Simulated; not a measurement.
A first try at cell relaxations under several functionals of LaHg2, space group P6/mmm, using the program through its Python package.

`lahg2_lattice.py`
```python
"""How the lattice of LaHg2 depends on the functional."""

import dft as az
import numpy as np

def edges_and_angles(cell):
    cell = np.asarray(cell)
    a, b, c = np.linalg.norm(cell, axis=1)
    cosines = cell[1] @ cell[2] / (b * c), cell[0] @ cell[2] / (a * c), cell[0] @ cell[1] / (a * b)
    return (a, b, c, *np.degrees(np.arccos(cosines)))


def main() -> None:
    lattice = az.Lattice.of(
        (4.958, 0.0, 0.0),
        (-2.479, 4.29375395, 0.0),
        (0.0, 0.0, 3.64),
    )
    sites = [
        ("La", (0.0, 0.0, 0.0)),
        ("Hg", (1 / 3, 2 / 3, 0.5)),
        ("Hg", (2 / 3, 1 / 3, 0.5)),
    ]
    lahg2 = az.Crystal(lattice=lattice)
    for symbol, position in sites:
        lahg2 = lahg2.atom(symbol, position)

    base = (
        lahg2
        .occupations(az.OccupationsMethod.GAUSSIAN)
        .basis(500)
        .kpoints(spacing=0.24)
        .relax(cell=True, force_tolerance=0.005, max_steps=30)
    )

    levels = [("pbesol", "d3bj"), ("r2scan", "d4"), ("lda", "none")]
    print("level            a       b       c    alpha   beta  gamma  V/atom  steps")
    for name, dispersion in levels:
        seen = []
        run = base.functional(name, dispersion=dispersion).session().plan()
        res = run.execute(on_event=lambda e: seen.append(e) if e["event"] == "relax_step" else None)
        cell = res.lattice.cell_ang
        label = name if dispersion == "none" else f"{name}+{dispersion}"
        print("{:13s} {:7.4f} {:7.4f} {:7.4f} {:6.2f} {:6.2f} {:6.2f}".format(label, *edges_and_angles(cell)), f"{abs(np.linalg.det(cell)) / len(res.lattice.sites):7.3f} {len(seen):5d}")


if __name__ == "__main__":
    main()
```

```console
$ python lahg2_lattice.py
Traceback (most recent call last):
  File "lahg2_lattice.py", line 48, in <module>
    main()
    ~~~~^^
  File "lahg2_lattice.py", line 30, in main
    .occupations(az.OccupationsMethod.GAUSSIAN)
     ^^^^^^^^^^^
AttributeError: 'Crystal' object has no attribute 'occupations'
```

Find the fault and give the corrected script.

The fault: settings are called on the crystal, without .calculation(). The change:

```diff
--- before
+++ after
@@ -28,3 +28,3 @@
     base = (
-        lahg2
+        lahg2.calculation()
         .occupations(az.OccupationsMethod.GAUSSIAN)
```

The mended script runs so:

Output of `python lahg2_lattice.py`:
```text
level            a       b       c    alpha   beta  gamma  V/atom  steps
pbesol+d3bj    4.9731  4.9731  3.3088  90.00  90.00 120.00  23.623     6
r2scan+d4      5.0255  5.0255  3.5671  90.00  90.00 120.00  26.007     6
lda            4.9622  4.9622  3.4000  90.00  90.00 120.00  24.168     6
```

Notes:
- Forces vanish by symmetry, so the ions can't move, and the end may be a saddle.
- Dispersion corrections can be off by several per cent in the lattices of metals, and by several GPa in the pressure at a fixed cell.
- Spin-orbit coupling, which matters for elements this heavy, is left out.
- The starting cell is as deposited in a crystallographic database; the results hold for this polymorph, which needn't be the stable one.
- Run time: 120 s on 1 thread of Arm Neoverse V2, on a shared host, peak memory 0.71 GiB.
